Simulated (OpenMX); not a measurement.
# TiTe2 (P-3m1) in OpenMX: settings compared, part 2 of 3

OpenMX 3.8.5. The steps go on from the part before.

## (3) Single point, PBE+D3

The input, run.py:

```python
from ase import Atoms
from ase.calculators.openmx import OpenMX
from ase.calculators.mixing import SumCalculator
from dftd3.ase import DFTD3

atoms = Atoms(['Te', 'Te', 'Ti'],
              cell=[[3.777, 0.0, 0.0], [-1.8885, 3.2709779501, 0.0], [0.0, 0.0, 6.498]],
              scaled_positions=[[0.3333333333, 0.6666666667, 0.7372], [0.6666666667, 0.3333333333, 0.2628], [0.0, 0.0, 0.0]],
              pbc=True)

def calculator():
    omx = OpenMX(
        label='TiTe2',
        command='openmx',
        nohup=True,
        xc='GGA-PBE',
        kpts=(7, 7, 3),
        system_currentdirectory='./',
        data_path='./DFT_DATA13',
        level_of_fileout=1,
        definition_of_atomic_species=[['Te', 'Te7.0-s3p2d2f1', 'Te_PBE13'], ['Ti', 'Ti7.0-s3p2d2', 'Ti_PBE13']],
        atoms_speciesandcoordinates_unit='Ang',
        atoms_speciesandcoordinates=[['1', 'Te', '0', '0', '0', 8.0, 8.0], ['2', 'Te', '0', '0', '0', 8.0, 8.0], ['3', 'Ti', '0', '0', '0', 6.0, 6.0]],
        scf_spinpolarization='off',
        scf_electronictemperature=580.226,
        scf_energycutoff=500.0,
        scf_maxiter=100,
        scf_eigenvaluesolver='band',
        scf_mixing_type='rmm-diisk',
        scf_init_mixing_weight=0.05,
        scf_min_mixing_weight=0.001,
        scf_max_mixing_weight=0.3,
        scf_mixing_history=25,
        scf_mixing_startpulay=8,
        scf_criterion=1e-08,
    )
    return SumCalculator([omx, DFTD3(method='pbe', damping='d3zero')])

atoms.calc = calculator()
print('stress_eV_A3', atoms.get_stress().round(8).tolist())
print('forces_eV_A', atoms.get_forces().round(6).tolist())
print('energy_eV', round(atoms.get_potential_energy(), 6))
print('dispersion_eV', round(atoms.calc.mixer.calcs[1].get_potential_energy(atoms), 6))
```

Potentials or basis: OpenMX 2013 PBE set, Te7.0-s3p2d2f1, Ti7.0-s3p2d2, grid cutoff 500 Ry.

Run with:

```
> python run.py > run.log
```

Log:

```text
Required cutoff energy (Ryd) for 3D-grids = 500.0000
      Used cutoff energy (Ryd) for 3D-grids = 523.0845, 523.0845, 530.1853
  Num. of grids of a-, b-, and c-axes = 45, 45, 90

  Num.Grid1.    45
  Num.Grid2.    45
  Num.Grid3.    90

  Cell_Volume =    541.752364736569 (Bohr^3)
  GridVol     =      0.002972578133 (Bohr^3)
  Cell vectors (bohr) of the grid cell (gtv)
    gtv_a =  0.158611001308,  0.000000000000,  0.000000000000
    gtv_b = -0.079305500654,  0.137361156453,  0.000000000000
    gtv_c =  0.000000000000,  0.000000000000,  0.136438216375
    |gtv_a| =  0.158611001308
    |gtv_b| =  0.158611001308
    |gtv_c| =  0.136438216375

***********************************************************

***********************************************************
                  SCF history at MD= 1
***********************************************************

   SCF=   1  NormRD=  1.000000000000  Uele= -48.629618831299
   SCF=   2  NormRD=  0.943021225274  Uele= -48.676889243802
   SCF=   3  NormRD=  0.642058199167  Uele= -48.887339012224
   SCF=   4  NormRD=  0.478880080920  Uele= -48.930420712601
   SCF=   5  NormRD=  0.353838951692  Uele= -49.030118863671
   SCF=   6  NormRD=  0.273793783319  Uele= -49.024113218476
   SCF=   7  NormRD=  0.221185463773  Uele= -49.079830355614
   SCF=   8  NormRD=  0.178925160934  Uele= -49.059198595765
   SCF=   9  NormRD=  0.086674992938  Uele= -49.091612290472
   SCF=  10  NormRD=  0.024242689906  Uele= -49.093892669718
   SCF=  11  NormRD=  0.004228601605  Uele= -49.089656092026
   SCF=  12  NormRD=  0.000299282108  Uele= -49.089811833092
   SCF=  13  NormRD=  0.000061928132  Uele= -49.089784530809
   SCF=  14  NormRD=  0.000007270467  Uele= -49.089791585716
   SCF=  15  NormRD=  0.000000384260  Uele= -49.089791844979
   SCF=  16  NormRD=  0.000000035511  Uele= -49.089791583883
   SCF=  17  NormRD=  0.000000004731  Uele= -49.089791615134
   SCF=  18  NormRD=  0.000000001144  Uele= -49.089791615134

***********************************************************
        Total energy (Hartree) at MD = 1
***********************************************************

  Uele.        -49.089791615134

  Ukin.        150.196779551507
  UH0.       -2059.919823576204
  UH1.           0.006968332637
  Una.        -133.530734955140
  Unl.         -26.335667734230
  Uxc0.        -20.777681588866
  Uxc1.        -20.777681588866
  Ucore.      1854.029771827316
  Uhub.          0.000000000000
  Ucs.           0.000000000000
  Uzs.           0.000000000000
  Uzo.           0.000000000000
  Uef.           0.000000000000
  UvdW           0.000000000000
  Utot.       -257.108069731846

  Note:

  Utot = Ukin+UH0+UH1+Una+Unl+Uxc0+Uxc1+Ucore+Uhub+Ucs+Uzs+Uzo+Uef+UvdW

  Uene:   band energy
  Ukin:   kinetic energy
  UH0:    electric part of screened Coulomb energy
  UH1:    difference electron-electron Coulomb energy
  Una:    neutral atom potential energy
  Unl:    non-local potential energy
  Uxc0:   exchange-correlation energy for alpha spin
  Uxc1:   exchange-correlation energy for beta spin
[... 159 lines left out ...]
  d3z^2-r^2   0    1.000141042  1.000141042   2.000282084   0.000000000
  dx^2-y^2    0    1.000168065  1.000168065   2.000336131   0.000000000
  dxy         0    1.000192284  1.000192284   2.000384567   0.000000000
  dxz         0    1.000104005  1.000104005   2.000208010   0.000000000
  dyz         0    1.000102423  1.000102423   2.000204846   0.000000000
   sum over m      5.000707819  5.000707819  10.001415638   0.000000000
  d3z^2-r^2   1    0.036682926  0.036682926   0.073365851   0.000000000
  dx^2-y^2    1    0.032281023  0.032281023   0.064562045   0.000000000
  dxy         1    0.032241625  0.032241625   0.064483250   0.000000000
  dxz         1    0.027078756  0.027078756   0.054157511   0.000000000
  dyz         1    0.027084269  0.027084269   0.054168538   0.000000000
   sum over m      0.155368598  0.155368598   0.310737196   0.000000000
   sum over m+mul  5.156076417  5.156076417  10.312152834   0.000000000
  f5z^2-3r^2  0    0.001438326  0.001438326   0.002876652   0.000000000
  f5xz^2-xr^2 0    0.001660689  0.001660689   0.003321379   0.000000000
  f5yz^2-yr^2 0    0.001645485  0.001645485   0.003290970   0.000000000
  fzx^2-zy^2  0   -0.000136249 -0.000136249  -0.000272499   0.000000000
  fxyz        0   -0.000131597 -0.000131597  -0.000263194   0.000000000
  fx^3-3*xy^2 0    0.001999297  0.001999297   0.003998595   0.000000000
  f3yx^2-y^3  0   -0.001747862 -0.001747862  -0.003495725   0.000000000
   sum over m      0.004728089  0.004728089   0.009456177   0.000000000
   sum over m+mul  0.004728089  0.004728089   0.009456177   0.000000000

    2   Te          Up spin      Down spin     Sum           Diff
            multiple
  s           0    0.942968746  0.942968746   1.885937492   0.000000000
   sum over m      0.942968746  0.942968746   1.885937492   0.000000000
  s           1   -0.001000181 -0.001000181  -0.002000362   0.000000000
   sum over m     -0.001000181 -0.001000181  -0.002000362   0.000000000
  s           2   -0.002979935 -0.002979935  -0.005959871   0.000000000
   sum over m     -0.002979935 -0.002979935  -0.005959871   0.000000000
   sum over m+mul  0.938988630  0.938988630   1.877977260   0.000000000
  px          0    0.676409934  0.676409934   1.352819869   0.000000000
  py          0    0.676940144  0.676940144   1.353880288   0.000000000
  pz          0    0.708263119  0.708263119   1.416526237   0.000000000
   sum over m      2.061613197  2.061613197   4.123226394   0.000000000
  px          1   -0.001496713 -0.001496713  -0.002993425   0.000000000
  py          1   -0.001497175 -0.001497175  -0.002994349   0.000000000
  pz          1   -0.002151775 -0.002151775  -0.004303550   0.000000000
   sum over m     -0.005145662 -0.005145662  -0.010291324   0.000000000
   sum over m+mul  2.056467535  2.056467535   4.112935069   0.000000000
  d3z^2-r^2   0    1.000141042  1.000141042   2.000282084   0.000000000
  dx^2-y^2    0    1.000168065  1.000168065   2.000336131   0.000000000
  dxy         0    1.000192284  1.000192284   2.000384567   0.000000000
  dxz         0    1.000104005  1.000104005   2.000208010   0.000000000
  dyz         0    1.000102423  1.000102423   2.000204846   0.000000000
   sum over m      5.000707819  5.000707819  10.001415638   0.000000000
  d3z^2-r^2   1    0.036682926  0.036682926   0.073365851   0.000000000
  dx^2-y^2    1    0.032281023  0.032281023   0.064562045   0.000000000
  dxy         1    0.032241625  0.032241625   0.064483250   0.000000000
  dxz         1    0.027078756  0.027078756   0.054157511   0.000000000
  dyz         1    0.027084269  0.027084269   0.054168538   0.000000000
   sum over m      0.155368598  0.155368598   0.310737196   0.000000000
   sum over m+mul  5.156076417  5.156076417  10.312152834   0.000000000
  f5z^2-3r^2  0    0.001438326  0.001438326   0.002876652   0.000000000
  f5xz^2-xr^2 0    0.001660689  0.001660689   0.003321379   0.000000000
  f5yz^2-yr^2 0    0.001645485  0.001645485   0.003290970   0.000000000
  fzx^2-zy^2  0   -0.000136249 -0.000136249  -0.000272499   0.000000000
  fxyz        0   -0.000131597 -0.000131597  -0.000263194   0.000000000
  fx^3-3*xy^2 0    0.001999297  0.001999297   0.003998595   0.000000000
  f3yx^2-y^3  0   -0.001747862 -0.001747862  -0.003495725   0.000000000
   sum over m      0.004728089  0.004728089   0.009456177   0.000000000
   sum over m+mul  0.004728089  0.004728089   0.009456177   0.000000000

    3   Ti          Up spin      Down spin     Sum           Diff
            multiple
  s           0    0.994787304  0.994787304   1.989574609   0.000000000
   sum over m      0.994787304  0.994787304   1.989574609   0.000000000
  s           1    0.186401149  0.186401149   0.372802298   0.000000000
   sum over m      0.186401149  0.186401149   0.372802298   0.000000000
  s           2    0.004167589  0.004167589   0.008335177   0.000000000
   sum over m      0.004167589  0.004167589   0.008335177   0.000000000
   sum over m+mul  1.185356042  1.185356042   2.370712084   0.000000000
  px          0    0.987029195  0.987029195   1.974058389   0.000000000
  py          0    0.987050077  0.987050077   1.974100155   0.000000000
  pz          0    0.990253272  0.990253272   1.980506544   0.000000000
   sum over m      2.964332544  2.964332544   5.928665088   0.000000000
  px          1    0.052916730  0.052916730   0.105833461   0.000000000
[... 4 lines left out ...]
  d3z^2-r^2   0    0.187750469  0.187750469   0.375500938   0.000000000
  dx^2-y^2    0    0.254058989  0.254058989   0.508117978   0.000000000
  dxy         0    0.255073341  0.255073341   0.510146682   0.000000000
  dxz         0    0.360065288  0.360065288   0.720130576   0.000000000
  dyz         0    0.359972217  0.359972217   0.719944433   0.000000000
   sum over m      1.416920303  1.416920303   2.833840607   0.000000000
  d3z^2-r^2   1   -0.011541075 -0.011541075  -0.023082150   0.000000000
  dx^2-y^2    1   -0.009437382 -0.009437382  -0.018874765   0.000000000
  dxy         1   -0.009414948 -0.009414948  -0.018829897   0.000000000
  dxz         1   -0.007334883 -0.007334883  -0.014669767   0.000000000
  dyz         1   -0.007312648 -0.007312648  -0.014625296   0.000000000
   sum over m     -0.045040937 -0.045040937  -0.090081874   0.000000000
   sum over m+mul  1.371879366  1.371879366   2.743758733   0.000000000

***********************************************************
       xyz-coordinates (Ang) and forces (Hartree/Bohr)
***********************************************************

<coordinates.forces
  3
    1    Te    -0.00000   2.18065   4.79033   0.000066605707  0.000072421689 -0.001571904485
    2    Te     1.88850   1.09033   1.70767  -0.000066605730 -0.000072421689  0.001571904485
    3    Ti     0.00000   0.00000   0.00000   0.000000000023 -0.000000000000  0.000000000001
coordinates.forces>

***********************************************************
       Fractional coordinates of the final structure
***********************************************************

     1     Te     0.33333333330000   0.66666666670000   0.73720000000000
     2     Te     0.66666666670000   0.33333333330000   0.26280000000000
     3     Ti     0.00000000000000   0.00000000000000   0.00000000000000
```

Results:

| Item | Value |
| --- | --- |
| Free energy | -6997.1092 eV |
| Pressure | 0.3 GPa |
| Largest force | 0.101 eV/Å |
| Band gap on the k mesh | none (metal or under the smearing width) |
| Mulliken charges | Te -0.31; Ti +0.63 e |
| Dispersion energy per atom | -0.277 eV |

Forces on the atoms (eV/Å):
```
Te   0.003  0.004 -0.101
Te  -0.003 -0.004  0.101
Ti   0.000  0.000  0.000
```

Levels at points of the mesh, in eV from the Fermi level:
```csv
k point,band 18,band 19,band 20,band 21,band 22,band 23,band 24,band 25,band 26,band 27
"(0.00, 0.00, 0.00)",-1.70,-1.70,0.33,0.35,0.36,0.60,1.09,1.09,3.04,3.04
```

Caveat: Mulliken charges move with the basis; the basis of atomic orbitals isn't converged, which shifts pressures, moduli and gaps. The run has no spin-orbit coupling, so splittings on Te are missing.

## (4) Single point, PBE+D3(BJ)

Changes to run.py since step 3:

```diff
@@ -36,3 +36,3 @@
     )
-    return SumCalculator([omx, DFTD3(method='pbe', damping='d3zero')])
+    return SumCalculator([omx, DFTD3(method='pbe', damping='d3bj')])
```

Run with:

```
> python run.py > run.log
```

Results (log left out):

```yaml
Free_energy: -6997.7514 eV
Pressure: -1.6 GPa
Largest_force: 0.086 eV/Å
Band_gap_on_the_k_mesh: none (metal or under the smearing width)
Mulliken_charges: Te -0.31; Ti +0.63 e
Dispersion_energy_per_atom: -0.491 eV
```

Forces in eV/Å, atoms in the order of the input:
```
Te   0.003  0.004 -0.086
Te  -0.003 -0.004  0.086
Ti   0.000  0.000  0.000
```

Levels at points of the mesh, in eV from the Fermi level:
```csv
k point,band 20,band 21,band 22,band 23,band 24,band 25
"(0.00, 0.00, 0.00)",0.33,0.35,0.36,0.60,1.09,1.09
```

Caveat: Mulliken charges move with the basis; the basis of atomic orbitals isn't converged, which shifts pressures, moduli and gaps. The run has no spin-orbit coupling, so splittings on Te are missing.

[end of part 2 of 3]
